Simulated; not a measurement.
Band structure of VRu

```xyz
2
Lattice="2.9600 0.0000 0.0000 0.0000 2.9600 0.0000 0.0000 0.0000 3.0900" Properties=species:S:1:pos:R:3 pbc="T T T"
V     1.4800    1.4800    1.5450
Ru    0.0000    0.0000    0.0000
```

Atoms are numbered in the order listed.

The cell is COD entry 1527436, as deposited and not checked against the literature; nothing was relaxed.

Other magnetic orders may lie lower; this is the state that the run reached.

Theory: DFT, PBE, all-electron LAPW, scalar-relativistic.

Numerical set-up: a Γ-centred 12×12×12 k mesh, Fermi–Dirac smearing of 0.03 eV, basis error target 1 meV/atom, spin-polarised from start moments V1 1.5 μB, ending with a cell moment of 0.54 μB.

Points in fractions of the reciprocal vectors of this cell: Γ (0, 0, 0), X (0, 0.5, 0), M (0.5, 0.5, 0), Z (0, 0, 0.5), R (0, 0.5, 0.5), A (0.5, 0.5, 0.5). The path runs Γ–X–M–Γ–Z–R–A–Z–X. Energies are in eV from the Fermi level; (×n) counts levels within 4 meV of each other, which need not be degenerate by symmetry.

Problem. List the spin-down levels at Z between -5 and 1 eV.

Solution. -4.02, -3.87, -2.06 (×2), -1.67, -0.74, 0.06 (×2).

Problem. List the spin-up levels at R between -5 and 1 eV.

Solution. -3.63, -3.59, -0.18, 0.41, 0.56, 0.64, 0.72.

Problem. List the spin-down levels at X between -5 and 1 eV.

Solution. -4.89, -3.87, -3.60, -2.47, -2.13, -1.57, -0.93, -0.28, -0.03, 0.95.

Problem. What is the band gap?

Solution. none: bands cross the Fermi level, a metal.

The run behind this (2 atoms in its input) needed 2.5 min of wall time on one thread of Arm Neoverse V1, with a peak memory of 0.91 GiB. Launch command: `dft run input.yaml --threads 1 --pin off --max-ram 3072MiB --backend cpu --events-out ev --progress --plain --runs-dir out`. The host was shared with other jobs. The program was a development build.
